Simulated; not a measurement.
**Structures of ZnSiP₂: which is lowest?**

Plane-wave DFT with scalar-relativistic PAW potentials, cutoff 420 eV, Γ-centred meshes chosen by cell and gap, Gaussian smearing with energies taken to zero width. Every cell was relaxed (cell and atoms) in a run of its own, within the symmetry of its start. Functional: PBE.

Relaxed structures (starts from databases or built by putting these elements on another compound's sites):
A. C2/c, 8 atoms in the computed cell, a = 7.483 Å, b = 7.761 Å, c = 5.831 Å, β = 125.1°; sites (symmetry × multiplicity) Zn 2 × 4, Si 2 × 4, P 1 × 8; start: built
B. R3m, 4 atoms in the computed cell, a = 3.823 Å, c = 20.211 Å; sites (symmetry × multiplicity) Zn 3m × 3, Si 3m × 3, P 3m × 3 + 3m × 3; start: built
C. R-3m, 4 atoms in the computed cell, a = 3.503 Å, c = 17.846 Å; sites (symmetry × multiplicity) Zn -3m × 3, Si -3m × 3, P 3m × 6; start: built
D. I-42d, 8 atoms in the computed cell, a = 5.418 Å, c = 10.538 Å; sites (symmetry × multiplicity) Zn -4.. × 4, Si -4.. × 4, P .2. × 8; start: database

Rank them by energy. Could pressure change the order?

| structure | group | E − E(lowest) (meV/atom) | V (Å³/atom) | gap on mesh (eV) |
| --- | --- | --- | --- | --- |
| D | I-42d | 0.0 | 19.33 | 1.36 |
| B | R3m | 262 | 21.32 | 0.00 |
| C | R-3m | 350 | 15.80 | 0.00 |
| A | C2/c | 368 | 17.31 | 0.00 |

D is lowest, 262 meV/atom under B. C is denser by 3.53 Å³/atom, so pressure favours it: ΔE/ΔV, with ΔE in eV and 1 eV/Å³ = 160.2 GPa, gives about 16 GPa for equal enthalpy if both cells were rigid; at such pressures compression changes ΔV much, so this is a scale only. Other structures may lie lower than all of these, and vibrations aren't counted.

Time and hardware: 4 timed runs behind this (PBE cell relaxation; inputs of 4 to 8 atoms) took 43 s to 6.4 min of wall time each, on 1 to 2 threads of Arm Neoverse V1 or Intel Xeon Platinum 8488C (Sapphire Rapids). Launch command of the longest: `dft run input.yaml --threads 1 --pin off --max-ram 2560MiB --backend cpu --events-out ev --progress --plain --runs-dir out`. The hosts were shared, and the program was a development build.
